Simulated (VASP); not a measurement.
Runs of VASP 6.6.1 on Sr6Ti5CoO18 (a cell with a defect). The cell holds a defect, 30 atoms: a = 11.710 Å, b = 5.520 Å, c = 7.807 Å, α = 90.00°, β = 90.00°, γ = 45.00°. 

```csv
task,level,U,fixed moment (μB),cell,k mesh,grid for exact exchange (PRECFOCK),screening parameter,mesh quality,moment (μB),largest force (eV/Å)
single point,PBEsol+U,Co d U = 4 eV,-,as given,2 × 4 × 2,-,-,not flagged,1.00,0.13
single point,PBEsol+U,Co d U = 6 eV,1,as given,2 × 4 × 2,-,-,coarse,1.00,(b)
single point,PBEsol+U,Co d U = 4 eV,5,as given,2 × 4 × 2,-,-,coarse,5.00,1.14
single point,HSE06,-,1,as given,2 × 2 × 2,Fast,0.2 1/A,coarse,1.00,0.20
single point,PBEsol,-,1,as given,2 × 4 × 2,-,-,coarse,1.00,0.14
single point,PBEsol+U,Co d U = 4 eV,1,as given,3 × 5 × 3,-,-,not flagged,1.00,(a)
relaxation of the atoms,PBEsol+U,Co d U = 4 eV,1,"atoms relaxed from: atoms moved at random, drawn with an rms of 0.05 Å",2 × 4 × 2,-,-,coarse,1.00,0.02
```

Alike in all rows: potentials or basis VASP PAW PBE potentials, release 64 (Co, Sr_sv, Ti_sv, O); spin collinear, ferromagnetic start; cutoff (eV) 450; smearing gaussian 0.03 eV.

Q: Fill in the values left out.

A: (a) 0.12; (b) 0.15.

Caveats: some runs use coarse meshes; the PAW data sets were made with another functional, which shifts forces and pressure a little; the total moment is fixed, so each spin has its own Fermi level (some runs).

Wall time of the runs with 30 atoms in the input: PBEsol single point, 8 min; PBEsol+U single point (4 runs), 5.7 to 14 min each; HSE06 single point, 30 min; PBEsol+U relaxation, 57 min. They ran on 8 MPI ranks of AMD EPYC 9R45 (Zen 5). Launch command: `mpirun -np 8 vasp_std > vasp.out`. This isn't a like-for-like benchmark. The hosts were shared, so the times are rough.
